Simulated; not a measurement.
**BeSe: stress in a strained cell**

BeSe is deformed so: xy engineering shear strain of +1 %. What stress and forces result, by LAPW, PAW and all-electron datasets made for the crystal?

Program: an electronic-structure code. Level of theory: DFT PBE, scalar-relativistic. These are calculated values, not measurements.

2 further runs of the same task are left out: 2 that didn't finish. Runs told in other sessions of the task aren't counted.

### Step 1. The structure to begin with

It takes space group F-43m (No. 216, cubic). The conventional cell has a = 5.070 Å, b = 5.070 Å, c = 5.070 Å, α = 90.00°, β = 90.00°, γ = 90.00°. Be (site symmetry -43m) has 4 Se at 2.20 Å in its first shell of neighbours. Se (site symmetry -43m) is surrounded by 4 Be at 2.20 Å.

Coordinates:

```
CELL_PARAMETERS angstrom
0.00000 2.53500 2.53500
2.53500 0.00000 2.53500
2.53500 2.53500 0.00000
ATOMIC_POSITIONS crystal
Be 0.00000 0.00000 0.00000
Se 0.75000 0.75000 0.75000
```

Atoms are numbered in the order of the input: Be1, Se2.

### Step 2. The deformed structure

Space group F-43m before, Imm2 after.

### Step 3. LAPW, all electrons

Contents of input.yaml:

```yaml
crystal:
  lattice:
    - [0.012675, 2.535, 2.535]
    - [2.535, 0.012675, 2.535]
    - [2.547675, 2.547675, 0.0]
  atoms:
    - { symbol: Be, position: [0.0, 0.0, 0.0] }
    - { symbol: Se, position: [0.75, 0.75, 0.75] }
kpoints:
  mp_grid: { grid: [10, 10, 10] }
scf:
  occupations: { method: fermi_dirac, width: 0.02 }
hamiltonian:
  xc: pbe
  pseudopotentials: { kind: all_electron, lapw: { basis_error: 0.001 } }
output:
  forces: true
  stress: true
  eigenvalues: true
```

Run with:

```sh
> dft run input.yaml --threads 1 --pin off --max-ram 2048MiB --backend cpu --events-out ev --progress --plain --runs-dir out
```

### Step 4. Frozen-core PAW

input.yaml: that of step 3 with these lines changed.

```diff
@@ -14,3 +14,3 @@
   xc: pbe
-  pseudopotentials: { kind: all_electron, lapw: { basis_error: 0.001 } }
+  pseudopotentials: { kind: paw }
 output:
@@ -19 +19,6 @@
   eigenvalues: true
+  efg: { contact_densities: true }
+  write_density: true
+  write_potential: true
+  elf: true
+  volumetric_format: npy
```

### Step 5. Datasets made for this crystal

input.yaml: that of step 4 with these lines changed.

```diff
@@ -14,3 +14,3 @@
   xc: pbe
-  pseudopotentials: { kind: paw }
+  pseudopotentials: { kind: all_electron, datasets: crystal }
 output:
@@ -20,5 +20 @@
   efg: { contact_densities: true }
-  write_density: true
-  write_potential: true
-  elf: true
-  volumetric_format: npy
```

(Steps that only read results are left out.)

What does the calculation give? Wanted: pressure; largest shear or deviatoric stress.

As calculated:

```
                                 quantity                                           value
                                 pressure  LAPW 5.36, PAW 5.37, crystal datasets 5.35 GPa
largest shear or deviatoric stress (LAPW)                                        0.92 GPa
```

What this shows: The largest part of the stress beyond the pressure is 0.92 GPa in size, in the xy component; the atoms are carried along and not relaxed. No run of the undeformed cell stands beside it, so pressure and stress hold what the given cell had before the change, as far as its symmetry allows. PAW: stress within 0.01 GPa of LAPW, forces within 1 meV/Å. Crystal datasets: stress within 0.01 GPa of LAPW, forces within 1 meV/Å.

Timing: 3 timed runs behind this (inputs of 2 atoms) needed 12 to 42 s of wall time each, on one thread of Arm Neoverse V1. The hosts were shared with other jobs. The program was a development build.
